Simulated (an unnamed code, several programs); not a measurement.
RuP2 (Pnnm) from a database of computed structures, relaxed with r2SCAN in the unnamed code (plane waves, PAW): it is orthorhombic, Pnnm (No. 58); conventional cell a = 5.117 Å, b = 5.902 Å, c = 2.896 Å, 14.58 Å³ an atom. Around P lie 1 P at 2.24 Å and 3 Ru at 2.36–2.37 Å; around Ru lie 6 P at 2.36–2.37 Å. The cell was then scaled with its shape and fractional coordinates held, which makes it stiffer than a relaxed compression. The values are computed, spin-unpolarised, and not measurements.

| V (Å³/atom) | E (meV/atom) |
| --- | --- |
| 13.703 | 38.05 |
| 14.577 | 0.00 |
| 15.015 | 8.01 |
| 15.452 | 30.38 |

Q: Pass a cubic E = c₀ + c₁u + c₂u² + c₃u³, with u = V − 14.687 Å³, through these points.

A: c₀ = 0.50, c₁ = +9.379, c₂ = 42.952, c₃ = -5.4424 (meV and Å³).

Q: Where is the minimum, and what bulk modulus follows?

A: dE/du = 0 at u = -0.107, so V₀ = 14.58 Å³. B = V₀ d²E/dV² = 14.58 × (2c₂ + 6c₃u) = 14.58 × 89.399 = 1303 meV/Å³, and 1 meV/Å³ is 0.16022 GPa: 209 GPa. A third-order Birch-Murnaghan fit to all five points gives 14.58 Å³ and 207 GPa.

Q: Predict the energy and the pressure at the withheld volume, 14.140 Å³.

A: With u = -0.547: E ≈ 9.11 meV and P = −dE/dV ≈ +6.81 GPa. The run gives 8.97 meV and, from its stress, +6.76 GPa.

Cost: 5 of the runs behind this (r2SCAN single point; inputs of 6 atoms) took 8.3 to 8.7 s of wall time each (median 8.4 s), on 2 threads of Arm Neoverse V2. Launch command: `dft run input.yaml --threads 2 --pin off --max-ram 3686MiB --backend cpu --events-out ev --progress --plain --runs-dir out`. The hosts were shared, and the unnamed code was a development build.
